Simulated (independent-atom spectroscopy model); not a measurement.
# Microprobe k-ratios of FeN

Material: FeN, density 5.808 g/cm³ (from a cell in the Crystallography Open Database). k-ratios are calculated against notional pure-element standards by Monte Carlo with 8000 tracks; absorption is included, secondary fluorescence is not, and H to Be give no line. Absorption of lines under 1 keV comes from tables that are poor there, so their k-ratios are uncertain by tens of per cent; lines near an edge of the matrix are ill-defined too.

Beam 15 keV at normal incidence, take-off angle 52.5°.

```
 line  mass share (%)  k-ratio  k / mass fraction  escaping fraction  mean depth (nm)
Fe Kα            79.9    0.754               0.94               0.99              220
 N Kα            20.1    0.126               0.63               0.34              330
```

Run: 0.77 s of CPU time on 1 thread of Intel(R) Xeon(R) Processor @ 2.60GHz (shared host), peak memory 0.87 GiB. The time includes the standards where they had not yet been cached.
